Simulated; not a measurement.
## Ti2C: work and stress of cleavage

Level of theory: DFT r2SCAN, scalar-relativistic, plane waves, PAW. Settings: plane waves to 500 eV, k-mesh 17×17×4 (Γ-centred), Gaussian smearing 0.15 eV. No spin polarisation. Energies are free energies at this smearing, counted from the undisturbed cell; pressure is positive in compression.

Zero of the scan (relaxed at this level; with this scan's settings it stands at 0.1 GPa; it needn't be the usual structure):

```xyz
9
Lattice="-3.0780 0.0000 0.0000 -1.5390 -2.6656 0.0000 0.0000 0.0000 14.4626" Properties=species:S:1:pos:R:3 pbc="T T T"
Ti   -3.0780   -1.7771    3.5462
Ti    0.0000    0.0000   13.1879
Ti   -1.5390   -0.8885    8.3670
Ti   -3.0780   -1.7771   10.9159
Ti    0.0000    0.0000    6.0951
Ti   -1.5390   -0.8885    1.2742
C    -3.0780   -1.7771    7.2310
C     0.0000    0.0000    2.4102
C    -1.5390   -0.8885   12.0519
```

The cut lies on the cell's a–b face, a (0 0 1) plane (indices in the standard cell, whose axes needn't be the Cartesian ones shown) of area 8.20 Å², between layers 2.55 Å apart. Vector c is lengthened by d along the normal with the atoms' Cartesian places fixed: one unrelaxed cut a cell. The traction is positive where the two halves pull on each other.

```
d (Å) energy (J/m²) traction (GPa)
-0.30           0.29           -21.1
 0.00           0.00            -0.1
 0.25           0.14            10.6
 0.50           0.49            16.7
 1.00           1.45            20.0
 2.00           3.08            11.7
 3.00           3.80             2.9
 6.00           3.97             0.0
```

Q: What are the work of separation and the cleavage stress, and do they fit the universal binding curve?

A: The energy levels off near W ≈ 3.97 J/m² (the traction is down to 0.0 GPa), the energy of the two unrelaxed faces, 1.98 J/m² each on average. The largest sampled traction is 20.0 GPa at d = 1.00 Å, and a parabola through it and its two neighbours peaks at σ_max ≈ 20.0 GPa, d ≈ 1.08 Å. The curve E = W[1 − (1 + d/ℓ)exp(−d/ℓ)] peaks in traction at d = ℓ with σ_max = W/(eℓ); with 1 J/m² per Å = 10 GPa this W and σ_max give ℓ = 0.73 Å. A parabola through that curve at the same three d peaks at 0.77 Å, against 1.08 Å here, so the traction peaks further out than on that curve. Real crystals break at far lower stress, because cracks concentrate it, and on the plane of lowest W, which needn't be this one.

The cut is rigid; relaxing the faces lowers these energies and usually the stresses.

In a metal these slopes depend on the k mesh and the smearing.

Cost: 8 runs of about 25 core-minutes in all, on Intel Xeon Processor @ 2.50GHz (Skylake/Cascade Lake) (shared hosts).